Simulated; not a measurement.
Starting structure of a cell relaxation (symmetry kept):

```cif
data_structure
_symmetry_space_group_name_H-M 'P 1'
_symmetry_Int_Tables_number 1
_cell_length_a 3.6775
_cell_length_b 3.6775
_cell_length_c 5.3707
_cell_angle_alpha 90.000
_cell_angle_beta 90.000
_cell_angle_gamma 90.000
_cell_volume 72.63
loop_
_atom_site_label
_atom_site_type_symbol
_atom_site_fract_x
_atom_site_fract_y
_atom_site_fract_z
_atom_site_occupancy
Ni1 Ni 0.00000 0.00000 0.00000 1
Ni2 Ni 0.50000 0.50000 0.00000 1
Se1 Se 0.50000 0.00000 0.73283 1
Se2 Se 0.00000 0.50000 0.26717 1
```

Computed with DFT PBE+D3(BJ), scalar-relativistic, plane waves, PAW.

Plane waves to 420 eV, a k mesh through Γ of 12×12×8 on the computed 4-atom cell and Gaussian smearing (0.10 eV); no spin polarisation.

Task: What does it relax to?

Result: The volume falls by 1.45 Å³/atom to 16.71 Å³/atom, and the energy falls by 17.2 meV/atom. Final structure:
```yaml
crystal:
  lattice:
    - [3.59419, 0.00000, 0.00000]
    - [0.00000, 3.59419, 0.00000]
    - [0.00000, 0.00000, 5.17365]
  atoms:
    - { symbol: Ni, position: [0.00000, 0.00000, 0.00000] }
    - { symbol: Ni, position: [0.50000, 0.50000, 0.00000] }
    - { symbol: Se, position: [0.50000, 0.00000, 0.70608] }
    - { symbol: Se, position: [0.00000, 0.50000, 0.29392] }
```

Spin polarisation was left out, and a magnetic state may lie lower.

This form isn't the usual stable structure of the compound.

Cost: 1 run of about 3.8 core-minutes, on Arm Neoverse V1 (shared hosts).